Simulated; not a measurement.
# ScPd$_{3}$: reading a single point

```
Pd Sc
1.0
     3.93454    3.93454    0.00000
     0.00000    3.93454    3.93454
     3.93454    0.00000    3.93454
Pd Sc
6 2
Direct
  0.00000 0.50000 0.00000
  0.50000 0.00000 0.50000
  0.00000 0.00000 0.50000
  0.50000 0.50000 0.00000
  0.00000 0.50000 0.50000
  0.50000 0.00000 0.00000
  0.00000 0.00000 0.00000
  0.50000 0.50000 0.50000
```

Method: PBE, no spin polarisation; PAW, plane waves to 420 eV, 8×8×8 Γ-centred mesh, fermi-dirac occupations (width 0.0281 eV), atoms fixed.

Task: Is there a gap?

Result: It is a metal, with about 5.6 states/eV a cell as the mean within 0.25 eV of the Fermi level, mostly Pd d (63 %) and Sc d (17 %).

Task: What do density and ELF say about some of the short contacts?

Result: Pd–Pd at 2.78 Å: least valence density 0.30 e/Å³ and ELF 0.23 there. Pd–Sc at 2.78 Å: least valence density 0.21 e/Å³ and ELF 0.12 there. Both are smooth PAW fields, read partly inside the augmentation spheres.

Task: Is it stable against the elements?

Result: -0.82 eV an atom against the elements' usual phases (free molecules for gases, crystals otherwise, with no correction for O₂ or N₂), so it is bound against them; other compounds may still compete. Relaxing would lower it.

Task: Is the cell too large or too small?

Result: The pressure is 9.1 GPa (compression positive), so with the atoms held at these fractions the cell would first expand.

Task: Which element gives electrons and which takes them?

Result: Bader charges in e: Sc +1.57, Pd -0.52. In the mean Sc gives up most and Pd takes most.

Origin: a database entry at a rescaled volume.

The run behind this (8 atoms in its input) took 54 s of wall time on one thread (processor not recorded). The program was a development build.
